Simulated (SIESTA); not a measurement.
The system is MnRh.

```
Rh Mn
1.0
     3.04400    0.00000    0.00000
     0.00000    3.04400    0.00000
     0.00000    0.00000    3.04400
Rh Mn
1 1
Direct
  0.50000 0.50000 0.50000
  0.00000 0.00000 0.00000
```

```yaml
Program: SIESTA 5.4.2
Task: single point
Functional: PBE
Potentials_or_basis: PseudoDojo 0.4 standard (PBE files)
Basis: DZP (energy shift 0.003 Ry; two zetas on semicore shells)
Grid_cutoff: 800 Ry
Energy_shift: 0.003 Ry
k_mesh: 9 × 9 × 9
Occupations: fermi-dirac, width 0.05 eV
Spin: collinear spin, ferromagnetic start
Starting_moments: "[0.6, 4.0] μB"
```

On this cell: pressure -0.8 GPa; largest force zero by symmetry; net moment 4.09 μB per cell; site moments Rh +0.35; Mn +3.74 μB; band gap on the k mesh none (metal or under the smearing width).

The same run follows on a disturbed copy (atoms moved at random, drawn with an rms of 0.05 Å):

```
CELL_PARAMETERS angstrom
3.04400 0.00000 0.00000
0.00000 3.04400 0.00000
0.00000 0.00000 3.04400
ATOMIC_POSITIONS crystal
Rh 0.51724 0.48906 0.51121
Mn 0.99562 0.98438 0.01042
```

Task: What changes?

Result: The energy (extrapolated to zero smearing) moves by +7.8 meV/atom; pressure -0.6 GPa; largest force 0.449 eV/Å; net moment 4.09 μB per cell; site moments Rh +0.35; Mn +3.74 μB; band gap on the k mesh none (metal or under the smearing width).

Forces in eV/Å, atoms in the order of the input:
```
Rh  -0.440 -0.088 -0.017
Mn   0.439  0.089  0.015
```

Stress tensor (GPa, compression positive):
```
-0.82  0.13  0.02
 0.13 -0.52  0.00
 0.02  0.00 -0.49
```

Caveats: short orbitals over semicore shells can move pressures by several GPa; the basis of atomic orbitals isn't converged, which shifts pressures, moduli and gaps.

Timing: two timed runs behind this (PBE single point; inputs of 2 atoms) took 3.7 min of wall time each, on one thread of AMD EPYC 7R43 (Zen 3). Launch command: `siesta < MnRh.fdf > MnRh.out 2>&1`. The hosts were shared with other jobs, which can slow a run.
